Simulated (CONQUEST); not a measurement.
CaTl:

```
CELL_PARAMETERS angstrom
3.84700 0.00000 0.00000
0.00000 3.84700 0.00000
0.00000 0.00000 3.84700
ATOMIC_POSITIONS crystal
Tl 0.50000 0.50000 0.50000
Ca 0.00000 0.00000 0.00000
```

| Quantity | Value |
| --- | --- |
| Program | CONQUEST 1.3 |
| Task | single point |
| Functional | PBE |
| Potentials or basis | PseudoDojo NC PBE, DZP, grid cutoff 120 Ha |
| k mesh | 7 × 7 × 7 |
| Occupations | fermi-dirac, width 0.05 eV |
| Spin | no spin polarisation |

On this cell: pressure 1.5 GPa; largest force zero by symmetry; band gap on the k mesh none (metal or under the smearing width).

The same run follows on a disturbed copy (atoms moved at random, drawn with an rms of 0.05 Å):

```
Tl Ca
1.0
     3.84700    0.00000    0.00000
     0.00000    3.84700    0.00000
     0.00000    0.00000    3.84700
Tl Ca
1 1
Direct
  0.50863 0.49695 0.50745
  0.01478 0.99643 0.01233
```

**Question.** What does the disturbed cell give?

**Answer.** The energy (extrapolated to zero smearing) moves by +0.6 meV/atom; pressure 1.5 GPa; largest force 0.071 eV/Å; band gap on the k mesh none (metal or under the smearing width).

Forces in eV/Å, atoms in the order of the input:
```
Tl   0.039  0.002  0.029
Ca  -0.053  0.015 -0.045
```

The forces don't sum to zero, so they hold noise of the program's grid.

Caveats: the basis of atomic orbitals isn't converged, which shifts pressures, moduli and gaps.

Of two timed runs behind this (PBE single point), the shorter took 32 s of wall time and the longer 34 s, on one thread of Intel Xeon 6975P-C (Granite Rapids). Launch command: `Conquest`. The hosts were shared with other jobs.
